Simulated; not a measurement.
GaGeTe:

```
Te Ge Ga
1.0
     2.03608    1.17553   12.00491
    -2.03608    1.17553   12.00491
     0.00000   -2.35107   12.00491
Te Ge Ga
2 2 2
Direct
  0.88637 0.88637 0.88637
  0.11363 0.11363 0.11363
  0.67776 0.67776 0.67776
  0.32224 0.32224 0.32224
  0.74541 0.74541 0.74541
  0.25459 0.25459 0.25459
```

The cell is a database's computed one.

| Item | Value |
| --- | --- |
| Program | unnamed code |
| Task | single point |
| Functional | PBE |
| Potentials or basis | built-in PAW |
| Cutoff | 420 eV (not typed: the program's choice for these potentials) |
| k mesh | 8 × 8 × 8 |
| Occupations | fermi-dirac, width 0.05 eV |
| Spin | no spin polarisation |

On this cell: pressure 1.8 GPa; largest force 0.215 eV/Å; band gap on the k mesh 0.28 eV, direct.

The same run follows on a disturbed copy (atoms moved at random, drawn with an rms of 0.05 Å):

```
CELL_PARAMETERS angstrom
2.03608 1.17553 12.00491
-2.03608 1.17553 12.00491
0.00000 -2.35107 12.00491
ATOMIC_POSITIONS crystal
Te 0.88404 0.88968 0.88896
Te 0.11091 0.11262 0.11858
Ge 0.67605 0.68422 0.67178
Ge 0.31786 0.32917 0.32166
Ga 0.72697 0.74003 0.76933
Ga 0.25491 0.25792 0.25275
```

What does the disturbed cell give?

The energy moves by +4.6 meV/atom; pressure 2.0 GPa; largest force 0.378 eV/Å; band gap on the k mesh 0.14 eV, direct.

Forces in eV/Å, atoms in the order of the input:
```
Te   0.024  0.066 -0.356
Te  -0.135 -0.293  0.164
Ge  -0.063 -0.186  0.295
Ge   0.072  0.146 -0.174
Ga   0.136  0.345 -0.073
Ga  -0.034 -0.077  0.144
```

Stress tensor (GPa, compression positive):
```
 2.38  0.14 -0.20
 0.14  1.74 -0.38
-0.20 -0.38  1.87
```

Caveats: spin-orbit coupling is left out, which moves the levels of the heavy elements.

A k mesh can miss the band edges.

Cost: of two timed runs behind this (PBE single point; inputs of 6 atoms), the shorter needed 16 s of wall time and the longer 1.8 min, on 2 threads of Arm Neoverse V2. Launch command: `dft run input.yaml --threads 2 --pin off --max-ram 5120MiB --backend cpu --events-out ev --progress --plain --runs-dir out`. The hosts were shared, and the program was a development build.
